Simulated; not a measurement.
LaGeI: I vacancy

Level of theory: PBEsol, no spin polarisation, scalar-relativistic; plane waves to 420 eV (PAW set soft_2), k-mesh 3×3×2 shifted by half a step.

The relaxed host crystal (no gap at this level of theory):

```xyz
6
Lattice="4.3495 0.0000 0.0000 -2.1748 3.7668 0.0000 0.0000 0.0000 11.6929" Properties=species:S:1:pos:R:3 pbc="T T T"
Ge    0.0000    2.5112   11.5829
Ge    2.1748    1.2556    0.1101
I     2.1748    1.2556    7.5904
I     0.0000    2.5112    4.1026
La    0.0000    0.0000    2.0290
La    0.0000    0.0000    9.6639
```

Supercell of 24 atoms, rows of the matrix [[-2,0,0],[2,2,0],[0,0,-1]] times the cell vectors; I vacancy at (0.667, 0.333, 0.649) in fractions of the cell above. Atoms are relaxed at the host's cell, from a start shaken by 0.03 Å near the defect. The cell loses 1 of its 8 I, so this is a heavily defective crystal.

Distances from the empty I site (Å), by shell of the perfect crystal:

```csv
shell,perfect crystal,"relaxed, charge 0"
3 La,3.26,3.36
```

```
charge  gap of the cell on the mesh (eV)
     0                              0.00
```

Formation energy of the neutral defect: 2.80 eV, taking atoms from and to the elements' standard states (no corrections for gases), so it belongs to those chemical potentials alone.

Relaxed cell at charge 0:

```
LaGeI V_I charge 0
1.0
    -8.6990    0.0000    0.0000
     4.3495    7.5336    0.0000
     0.0000    0.0000  -11.6929
Ge I La
8 7 8
Direct
  0.6684 0.3343 0.0110
  0.1654 0.3342 0.0109
  0.6664 0.8333 0.0034
  0.1654 0.8312 0.0109
  0.3331 0.1666 0.9969
  0.8329 0.1664 0.9896
  0.3333 0.6667 0.9896
  0.8330 0.6667 0.9896
  0.8321 0.1645 0.3509
  0.3351 0.6676 0.3509
  0.8320 0.6676 0.3509
  0.6656 0.3329 0.6491
  0.1668 0.3329 0.6491
  0.6664 0.8332 0.6514
  0.1668 0.8340 0.6491
  0.4983 0.4970 0.8285
  0.9997 0.4999 0.8270
  0.4983 0.0013 0.8285
  0.0026 0.0014 0.8285
  0.5056 0.9940 0.1681
  0.9881 0.9941 0.1681
  0.5055 0.5116 0.1681
  0.9997 0.4999 0.1729
```

Caveats: small supercell, so energies and levels can be off by tenths of an eV; one random start near the defect, so other minima are possible.

Wall times, where recorded: PBEsol single point (24 atoms), 5.4 s; PBEsol cell relaxation (6 atoms), 21 s; PBEsol relaxation (23 atoms), 88 s. They ran on 8 threads of Intel Xeon Platinum 8488C (Sapphire Rapids). Launch command: `dft run input.yaml --threads 8 --pin off --max-ram 14336MiB --backend cpu --events-out ev --progress --plain --runs-dir out`. This isn't a like-for-like benchmark. The machines were shared, so the times are rough. The program was a development build.
